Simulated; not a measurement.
Phonons of SnS

Level of theory: DFT, PBEsol, scalar-relativistic, no spin polarisation; plane waves to 420 eV with PAW datasets, Gaussian smearing of 0.15 eV; PAW files: the program's generated set soft_2.

```xyz
4
Lattice="2.0195 -5.6506 0.0000 2.0195 5.6506 0.0000 0.0000 0.0000 4.0388" Properties=species:S:1:pos:R:3 pbc="T T T"
Sn    2.0195   -4.2578    1.0097
Sn    2.0195    4.2578    3.0291
S     2.0195   -1.6697    1.0097
S     2.0195    1.6697    3.0291
```

The chain of runs began from a measured cell (COD), expanded in volume. Of that entry: the cell was measured well above room temperature.

Force constants come from finite displacements in a 2×2×2 supercell (the unit cell's 10×10×8 k-mesh, folded to it); the long-range dipole term is included. Points in reciprocal vectors of this cell: Γ = (0.000, 0.000, 0.000), Y = (-0.500, 0.500, 0.000), C0 = (-0.282, 0.718, 0.000), Σ0 = (0.282, 0.282, 0.000), Z = (0.000, 0.000, 0.500), A0 = (0.282, 0.282, 0.500), E0 = (-0.282, 0.718, 0.500), T = (-0.500, 0.500, 0.500), S = (0.000, 0.500, 0.000), R = (0.000, 0.500, 0.500).

Task: Is the structure dynamically stable along this path, and where does the spectrum end?

Result: No: a branch is imaginary, down to 64i cm⁻¹ at Γ. The highest frequency is 280 cm⁻¹, at Y. Points that don't fit the supercell are interpolated. At Γ the polar modes depend on the direction of approach; the table gives the limit along the path's first leg.

Frequencies at the named points (cm⁻¹, imaginary ones negative):
| point | ω (cm⁻¹) |
| --- | --- |
| Γ | -64 0 0 0 17 25 48 100 171 173 238 272 |
| Y | -37 21 34 37 64 66 80 93 155 166 234 280 |
| C0 | 51 59 70 83 123 128 192 198 199 204 245 250 |
| Σ0 | 51 59 70 83 123 128 192 198 199 204 245 250 |
| Z | 61 61 74 74 124 124 200 200 209 209 237 237 |
| A0 | 38 38 47 47 83 83 94 94 174 174 238 238 |
| E0 | 38 38 47 47 83 83 94 94 174 174 238 238 |
| T | 60 60 62 62 133 133 196 196 199 199 248 248 |
| S | 59 60 72 79 125 130 194 200 205 205 235 254 |
| R | 38 38 54 54 75 75 86 86 171 171 238 238 |

The compound is known in this structure, so the unstable mode may be the calculation's: soft modes are sensitive to the volume, the k-mesh, the supercell and spin–orbit coupling, and real crystals can be held by temperature.

The crystal is a metal or nearly so; low and unstable modes depend on mesh and smearing.

Cost: 32 min on 4 threads of Arm Neoverse V1, with other jobs on the host, peak memory 6.7 GiB.

The program warned that the mesh may be too coarse for the response to a field.
